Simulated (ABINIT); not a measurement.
Runs of ABINIT 10.8.3 (patched build) on SiC (Moissanite 3C). The structure is cubic, space group F-43m (No. 216). Conventional cell: a = 4.358 Å, b = 4.358 Å, c = 4.358 Å, α = 90.00°, β = 90.00°, γ = 90.00°. Around Si (site symmetry -43m) lie 4 C at 1.89 Å. C (site symmetry -43m) is surrounded by 4 Si at 1.89 Å. 

```tsv
task	level	potentials or basis	k mesh	cutoff (eV)	fine-grid cutoff	gap on the mesh (eV)	pressure (GPa)	V0 of scaled cells (Å³/atom)	B0 (GPa)
band structure	PBEsol	JTH PAW PBE v2.0	10 × 10 × 10	544	1088.46 eV	(a)	-0.6	-	-
equation of state	BP86	JTH PAW PBE v2.0	10 × 10 × 10	544	1088.46 eV	-	-	10.55	(c)
single point	r2SCAN	JTH PAW PBE v2.0	6 × 6 × 6	653	1251.72 eV	1.69	(d)	-	-
equation of state	BP86+D3	JTH PAW PBE v2.0	10 × 10 × 10	544	1088.46 eV	-	-	10.39	217
equation of state	SOGGA	PseudoDojo NC SR PBEsol v0.4.1 standard	10 × 10 × 10	1116	-	-	-	10.27	225
equation of state	WC	JTH PAW PBE v2.0	10 × 10 × 10	544	1088.46 eV	-	-	10.32	221
equation of state	PBEsol	JTH PAW PBE v2.0	10 × 10 × 10	408	816.342 eV	-	-	10.32	221
band structure	LDA	PseudoDojo NC SR LDA v0.4 stringent	10 × 10 × 10	1116	-	(b)	-4.9	-	-
equation of state	PBEsol	PseudoDojo NC SR PBEsol v0.4.1 standard	10 × 10 × 10	1116	-	-	-	10.34	221
equation of state	LDA-VWN	JTH PAW LDA v2.0	10 × 10 × 10	544	1088.46 eV	-	-	10.12	230
equation of state	RPBE	PseudoDojo NC SR PBE v0.4.1 standard	10 × 10 × 10	1116	-	-	-	10.55	208
band structure	rSCAN	JTH PAW PBE v2.0	10 × 10 × 10	653	1251.72 eV	1.70	-0.1	-	-
```

Alike in all rows: no spin polarisation; cell as given; smearing fermi-dirac 0.05 eV.

Fill in the values left out.

(a) 1.24; (b) 1.33; (c) 209; (d) 1.5.

Caveats: pressures at fixed basis lie under the slope of the energies (some runs); the PAW data sets were made with another functional, which shifts forces and pressure a little (some runs); the potentials were made for another functional, which shifts forces and pressure (some runs).

A k mesh can miss the band edges.

Runs at the PBE level aren't shown here.

Time and hardware: 12 timed runs behind this (inputs of 2 atoms) took 15 s to 3 min of wall time each (median 47 s), on one thread of Arm Neoverse V1 or Arm Neoverse V2. For example: r2SCAN single point, 15 s; LDA-VWN equation of state, 36 s; WC equation of state, 46 s; BP86+D3 equation of state, 49 s; SOGGA equation of state, 90 s; rSCAN band structure, 3 min. Launch command: `abinit run.abi > log 2>&1`. Each time covers all that its run computed. The hosts were shared with other jobs, which can slow a run.
